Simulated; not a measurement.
# LaOF, space group P4/nmm: a relaxation of cell and ions

Computed with the DFT code, driven from Python.

The cells in order, each with its output:

In [1]:
```python
import dft as az
from ase.data import atomic_numbers
import numpy as np
import spglib
```

In [2]:
```python
def edges_and_angles(cell):
    cell = np.asarray(cell)
    a, b, c = np.linalg.norm(cell, axis=1)
    cosines = cell[1] @ cell[2] / (b * c), cell[0] @ cell[2] / (a * c), cell[0] @ cell[1] / (a * b)
    return (a, b, c, *np.degrees(np.arccos(cosines)))
```

In [3]:
```python
vectors = np.array([
    [4.091, 0.0, 0.0],
    [0.0, 4.091, 0.0],
    [0.0, 0.0, 5.852],
])
structure = (
    az.Lattice.of(vectors)
    .atom("La", (0.0, 0.5, 0.778))
    .atom("La", (0.5, 0.0, 0.222))
    .atom("O", (0.0, 0.0, 0.5))
    .atom("O", (0.5, 0.5, 0.5))
    .atom("F", (0.0, 0.0, 0.0))
    .atom("F", (0.5, 0.5, 0.0))
)
```

In [4]:
```python
len(structure.resolved().sites)
```
Out [4]:
```text
6
```

In [5]:
```python
# edges free, angles fixed
setup = (
    structure.calculation()
    .functional("pbesol")
    .basis(38 * az.Ry)
    .kpoints(mesh=(5, 5, 3))
    .occupations("Fermi-Dirac")  # the run then minimises F = E - TS
    .relax(force_tolerance=0.03, fix_cell=["angles"])  # relax until the tolerances are met
)
steps = []
```

In [6]:
```python
def collect(event):
    if event["event"] == "relax_step":
        steps.append(event["data"])
```

In [7]:
```python
outcome = setup.session().plan().execute(on_event=collect)
rep = outcome.report

rep["converged"], rep["free_energy_ev"]
```
Out [7]:
```text
(True, -15057.754567330223)
```

In [8]:
```python
outcome.lattice.cell_ang
```
Out [8]:
```text
array([[4.04017750e+000, 2.01331553e-129, 3.34932351e-112],
       [2.01331553e-129, 4.04017750e+000, 5.90475175e-129],
       [4.79106360e-112, 8.44649407e-129, 5.77787051e+000]])
```

In [9]:
```python
outcome.unlabelled_reasons
```

In [10]:
```python
print("step   energy (eV)     max comp. (eV/A)   P (GPa)  SCF")
for s in steps:
    print(f"{s['step']:4d} {s['lagrangian_ev']:15.5f} {s['allowed_force_max_ev_ang']:12.4f} {s['pressure_gpa']:10.3f} {s['n_scf']:5d}")
```
```text
step   energy (eV)     max comp. (eV/A)   P (GPa)  SCF
   1    -15054.57275       8.0078     -5.034     8
   2    -15057.03231       4.0157     -5.311     8
   3    -15057.70415       0.8622      2.876     8
   4    -15057.75175       0.2725     -0.240     7
   5    -15057.75476       0.0121      0.062     5
   6    -15057.75478       0.0031      0.031     4
   7    -15057.75479       0.0000      0.002     5
   8    -15057.75457       0.0000      0.005     6
```

In [11]:
```python
first, last = steps[0], steps[-1]
symbols = [site.symbol for site in outcome.lattice.sites]
print(f"energy gained {first['lagrangian_ev'] - last['lagrangian_ev']:.4f} eV in {len(steps) - 1} steps")
for label, vectors in (("before", first["cell_ang"]), ("after", outcome.lattice.cell_ang)):
    print(label, "a b c (A) {:.4f} {:.4f} {:.4f}  angles {:.2f} {:.2f} {:.2f}".format(*edges_and_angles(vectors)), f" V = {abs(np.linalg.det(vectors)):.3f} A^3")
print("final stress xx yy zz (GPa, compression positive):", np.round(np.diag(rep["stress_gpa"]), 3) + 0.0)
```
```text
energy gained 3.1818 eV in 7 steps
before a b c (A) 4.0910 4.0910 5.8520  angles 90.00 90.00 90.00  V = 97.941 A^3
after a b c (A) 4.0402 4.0402 5.7779  angles 90.00 90.00 90.00  V = 94.312 A^3
final stress xx yy zz (GPa, compression positive): [0.004 0.004 0.005]
```

In [12]:
```python
fractions = [site.position_frac for site in outcome.lattice.sites]
numbers = [atomic_numbers[s] for s in symbols]
for tolerance in (1e-3, 1e-2, 1e-1):
    print(f"space group at {tolerance} A:", spglib.get_spacegroup((outcome.lattice.cell_ang, fractions, numbers), symprec=tolerance))
```
```text
space group at 0.001 A: P4/nmm (129)
space group at 0.01 A: P4/nmm (129)
space group at 0.1 A: P4/nmm (129)
```

In [13]:
```python
print("relaxed fractional positions")
for site in outcome.lattice.sites:
    print(f"  {site.symbol:2s}", " ".join(f"{v % 1:8.5f}" for v in np.round(site.position_frac, 5)))
```
```text
relaxed fractional positions
  La  0.00000  0.50000  0.71610
  La  0.50000  0.00000  0.28390
  O   0.00000  0.00000  0.50000
  O   0.50000  0.50000  0.50000
  F   0.00000  0.00000  0.00000
  F   0.50000  0.50000  0.00000
```

In [14]:
```python
change = np.array(last["positions_ang"]) @ np.linalg.inv(last["cell_ang"]) - np.array(first["positions_ang"]) @ np.linalg.inv(first["cell_ang"])
moved = np.linalg.norm(change @ np.array(last["cell_ang"]), axis=1)
print("displacement within the cell, strain taken out (A):", " ".join(f"{s}:{d:.3f}" for s, d in zip(symbols, moved)))
```
```text
displacement within the cell, strain taken out (A): La:0.358 La:0.358 O:0.000 O:0.000 F:0.000 F:0.000
```

In [15]:
```python
print(f"free energy      {rep['free_energy_ev']:.5f} eV")
print(f"per atom         {rep['free_energy_ev'] / len(outcome.lattice.sites):.5f} eV")
print(f"SCF iterations   {rep['n_iterations']}  (converged: {rep['converged']})")
```
```text
free energy      -15057.75457 eV
per atom         -2509.62576 eV
SCF iterations   6  (converged: True)
```

Notes:
- Absolute energies stand on the zero of these potentials, so only differences at equal settings mean something.
- Under fixed occupations the level called the Fermi level is the highest filled one on the SCF mesh; off the mesh a filled band can lie a little above it.
- Energies along a relaxation are free energies. Rows at an unchanged volume are solved on a plane-wave basis chosen afresh for that cell, so the energy jumps there and such rows are no steps of the walk.
- In a crystal with a gap the Fermi level's place inside it depends on smearing and mesh.
- The structure is a deposited one; some such entries were measured under pressure or heat, so a shift against it needn't be the functional's error alone.
- Wall time of the script: 25 s on 1 thread of Arm Neoverse V2, on a shared host, peak memory 0.47 GiB.

(A comment or docstring line of the script was reworded after the run, the code is as it ran; lines on the test bed's own set-up are left out of the output.)
